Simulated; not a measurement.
**Fe: how the settings move a single-point run**

How sensitive is a single-point run of Fe to its settings? A reference run comes first, then one run with altered input.

Computed with an electronic-structure code (reference: DFT, PBEsol, PAW with the program's default frozen-core files, scalar-relativistic, unless a step's input says otherwise).

## 1. The starting structure

The structure is triclinic, space group P-1 (No. 2). Conventional cell: a = 2.415 Å, b = 2.647 Å, c = 4.273 Å, α = 89.96°, β = 89.90°, γ = 63.01°. Around Fe (site symmetry 1) lie 12 Fe at 2.42 to 2.69 Å.

As a file:

```cif
data_structure
_symmetry_space_group_name_H-M 'P 1'
_symmetry_Int_Tables_number 1
_cell_length_a 2.4154
_cell_length_b 2.6470
_cell_length_c 4.2731
_cell_angle_alpha 89.958
_cell_angle_beta 89.903
_cell_angle_gamma 63.011
_cell_volume 24.34
loop_
_atom_site_label
_atom_site_type_symbol
_atom_site_fract_x
_atom_site_fract_y
_atom_site_fract_z
_atom_site_occupancy
Fe1 Fe 0.86300 0.77052 0.75000 1
Fe2 Fe 0.13700 0.22948 0.25000 1
```

## 2. Baseline

File input.yaml:

```yaml
crystal:
  lattice:
    - [2.4153734936, 0.0, 0.0]
    - [1.2012560615, 2.3586740141, 0.0]
    - [0.0072576999, -0.0001609533, 4.2730867543]
  atoms:
    - { symbol: Fe, position: [0.86300463, 0.77051534, 0.7500009], spin: 2.5, spin_axis: [1.0, 0.0, 0.0] }
    - { symbol: Fe, position: [0.13699537, 0.22948466, 0.2499991], spin: 2.5, spin_axis: [1.0, 0.0, 0.0] }
magnetization:
  noncollinear: true
  spin_spiral: { q: [0.0, 0.0, 0.0] }
kpoints:
  mp_grid: { grid: [12, 11, 6] }
scf:
  occupations: { method: fermi_dirac, width: 0.05 }
  lower_state_search: "off"
hamiltonian:
  xc: pbesol
  pseudopotentials: { kind: paw }
output:
  eigenvalues: false
```

The run is started by

```bash
$ dft run input.yaml --threads 2 --pin off --max-ram 4096MiB --backend cpu --events-out ev --progress --plain --runs-dir out
```

## 3. Variant: mp_grid.grid [6, 5, 3]

Changes to input.yaml since step 2:

```diff
@@ -12,3 +12,3 @@
 kpoints:
-  mp_grid: { grid: [12, 11, 6] }
+  mp_grid: { grid: [6, 5, 3] }
 scf:
```

What does the calculation give? Wanted: for each run, ending; energy change; abs. moment.

The runs gave:

| run | ending | energy change | abs. moment (μB) | cycles | time |
| --- | --- | --- | --- | --- | --- |
| reference | converged | 0 | 5.18 | 11 | 81 s |
| 1: mp_grid.grid [6, 5, 3] | converged | -7.6 meV/atom | 5.22 | 12 | 8.8 s |

Residual by cycle in the longest SCF loop of each run; runs are numbered as in the table. The quantity is the density residual dr2, in eV.

```csv
cycle,reference,run 1
1,0.685,0.722
2,0.0188,0.0167
3,0.0143,0.0152
4,4.4e-4,5.9e-4
5,4.8e-4,2.8e-4
6,0.00543,6.3e-5
7,0.0053,0.00151
8,7.9e-6,4.2e-4
9,3.1e-6,1.1e-5
10,7.0e-8,8.1e-7
11,1.0e-8,3.5e-7
12,-,8.2e-9
```

What this shows: Changing the k-point mesh moves the energy by -7.6 meV/atom. The energy is not variational in the mesh, so the sign tells nothing. Cost: 12 SCF cycles against 11, 8.8 s against 81 s.

Hardware used for the timed runs behind this: 2 threads of Arm Neoverse V1. The hosts were shared with other jobs. The program was a development build.
